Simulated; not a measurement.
**Y: lattice vibrations**

How does the lattice vibrate, and how do the modes shift with volume? Displacements sample a 3×3×1 mesh. Runs: reference run (LAPW); volume scaled by 0.985 (LAPW); volume scaled by 1.015 (LAPW); mode Grüneisen parameters (LAPW). Companion runs by PAW are cited.

Computed with an electronic-structure code (DFT PBEsol, all-electron LAPW, scalar-relativistic unless said, unless a step's input says otherwise).

### Step 1. Starting point

The structure is hexagonal, space group P6_3/mmc (No. 194). Conventional cell: a = 3.596 Å, b = 3.596 Å, c = 5.598 Å, α = 90.00°, β = 90.00°, γ = 120.00°. Y (site symmetry -6m2) has 12 Y at 3.49 to 3.60 Å in its first shell of neighbours.

Coordinates:

```cif
data_structure
_symmetry_space_group_name_H-M 'P 1'
_symmetry_Int_Tables_number 1
_cell_length_a 3.5957
_cell_length_b 3.5957
_cell_length_c 5.5984
_cell_angle_alpha 90.000
_cell_angle_beta 90.000
_cell_angle_gamma 120.000
_cell_volume 62.69
loop_
_atom_site_label
_atom_site_type_symbol
_atom_site_fract_x
_atom_site_fract_y
_atom_site_fract_z
_atom_site_occupancy
Y1 Y 0.33333 0.66667 0.25000 1
Y2 Y 0.66667 0.33333 0.75000 1
```

Cartesian axes are those of the input's lattice vectors. The structure goes back to a database entry.

### Step 2. Reference run, LAPW

input.yaml

```yaml
crystal:
  lattice:
    - [3.59572727805, 0.0, 0.0]
    - [-1.79786363902, 3.11399116787, 0.0]
    - [0.0, 0.0, 5.5984482869]
  atoms:
    - { symbol: "Y", position: [0.333333333333, 0.666666666667, 0.25] }
    - { symbol: "Y", position: [0.666666666667, 0.333333333333, 0.75] }
kpoints:
  mp_grid: { grid: [12, 12, 6] }
scf:
  occupations: { method: fermi_dirac, width: 0.08 }
hamiltonian:
  xc: pbesol
  pseudopotentials: { kind: all_electron, lapw: { basis_error: 0.001 } }
phonons:
  qmesh: [3, 3, 1]
  qpath:
    path:
      - [0.0, 0.0, 0.0]
      - [0.5, 0.0, 0.0]
      - [0.3333333333, 0.3333333333, 0.0]
      - [0.0, 0.0, 0.0]
      - [0.0, 0.0, 0.5]
      - [0.5, 0.0, 0.5]
      - [0.3333333333, 0.3333333333, 0.5]
      - [0.0, 0.0, 0.5]
      - [0.5, 0.0, 0.5]
    npoints: 6
  temperatures: { t_min: 0, t_max: 1000, t_step: 100 }
```

Run with:

```console
$ dft run input.yaml --threads 1 --pin off --max-ram 3072MiB --backend cpu --events-out ev --progress --plain --runs-dir out
```

### Step 3. Volume scaled by 0.985, LAPW

input.yaml: that of step 2 with these lines changed.

```diff
@@ -2,5 +2,5 @@
   lattice:
-    - [3.59572727805, 0.0, 0.0]
-    - [-1.79786363902, 3.11399116787, 0.0]
-    - [0.0, 0.0, 5.5984482869]
+    - [3.57765799179, 0.0, 0.0]
+    - [-1.7888289959, 3.09834270694, 0.0]
+    - [0.0, 0.0, 5.57031490612]
   atoms:
```

### Step 4. Volume scaled by 1.015, LAPW

input.yaml: that of step 3 with these lines changed.

```diff
@@ -2,5 +2,5 @@
   lattice:
-    - [3.57765799179, 0.0, 0.0]
-    - [-1.7888289959, 3.09834270694, 0.0]
-    - [0.0, 0.0, 5.57031490612]
+    - [3.61361676296, 0.0, 0.0]
+    - [-1.80680838148, 3.12948391626, 0.0]
+    - [0.0, 0.0, 5.62630172193]
   atoms:
```

(Steps that only read results are left out.)

What does the calculation give? Wanted: highest mode on the mesh, without the LO shift; optical modes at Γ.

The runs gave:

| quantity | value |
| --- | --- |
| highest mode on the mesh, without the LO shift (LAPW) | 152 cm⁻¹ |
| optical modes at Γ | 86 (E2g), 152 (B1g) cm⁻¹ |
| mean Grüneisen parameter at 300 K (LAPW) | 0.71 |

In words: No mode on the mesh is unstable; the highest lies at 152 cm⁻¹ by LAPW. Weighted by heat capacity at 300 K the mean Grüneisen parameter of the sampled modes is 0.71, which points to expansion on heating. PAW differs from LAPW by at most 0.1 cm⁻¹. Each set of modes is computed in the harmonic approximation. Cautions: responses of metals move with mesh and smearing.

**Sources of the measured values.**

The stable form of yttrium under ordinary conditions is the hcp α phase. Its hexagonal cell is given in a reference work as a = 3.65 Å and c = 5.73 Å [3]. A measurement on yttrium foil by EXAFS at the Y K-edge gives a first-shell Y–Y distance of 3.61 ± 0.01 Å, fitted as one shell of 12 neighbours [7]. In the hcp cell these are six neighbours at the distance a and six slightly closer ones, so the fitted distance is an average over the two sets and agrees with the cell.

The energy needed to separate the crystal into atoms comes from reference works. One gives 100.49 kcal/mol at 0 K and 100.7 kcal/mol at 298.15 K [2]; the difference of about 0.2 kcal/mol reflects the larger heat content of the gas. The formation enthalpy of the atomic gas is also given as 421.3 kJ/mol [1], which matches the room-temperature value. Cohesive energies are listed as 4.37 eV/atom at 0 K, relative to neutral ground-state atoms [5], and as 100.8 kcal/mol [6]; these are the same value in different units. A static calculation leaves out the zero-point motion of the crystal, and its cohesive energy should therefore be compared with the 0 K value raised by roughly 0.02 eV/atom.

The standard entropy at 298 K is 44.4 J/(mol K) [4]. The transition from the α phase to the bcc β phase, which takes place on heating shortly below the melting point, has a compiled enthalpy of 4.99 kJ/mol [4], also given as 5.0 kJ/mol [11].

The compiled densities are 4.47 g/cm³ [10], 4.457 g/cm³ [8] and 4.478 g/cm³ [9]. The first is the usual value and agrees with the cell above; the other two are slightly off, one low and one high.

Sources

[1] a printed reference work, on standard thermodynamic data of minerals and elements
[2] a printed reference work, on thermochemical properties of yttrium and zinc compounds
[3] a printed reference work, on periodic table of element crystal structure data
[4] a printed reference work, on thermodynamic properties of rare-earth metals
[5] a printed reference work, on covalent crystals and cohesive energies of elements
[6] a printed reference work, on crystal bonding, cohesive energies and elasticity of elements
[7] "Local Environment of Sc and Y Dopant Ions in Aluminum Nitride Thin Films" (2024, doi:10.1021/acsaelm.3c01390)
[8] a printed reference work, on nodularising agents and rare earths for cast iron
[9] a printed reference work, on physical and magnetic constants of rare-earth metals
[10] a printed reference work, on physical constants of elements and simple compounds
[11] a printed reference work, on enthalpies of polymorphic transitions in elements and compounds

Time and hardware: 6 of the runs behind this (PBEsol phonon) needed 4.1 to 22 min of wall time each (median 13 min), on one thread of Intel Xeon Platinum 8259CL (Skylake/Cascade Lake). The hosts were shared with other jobs. The program was a development build.
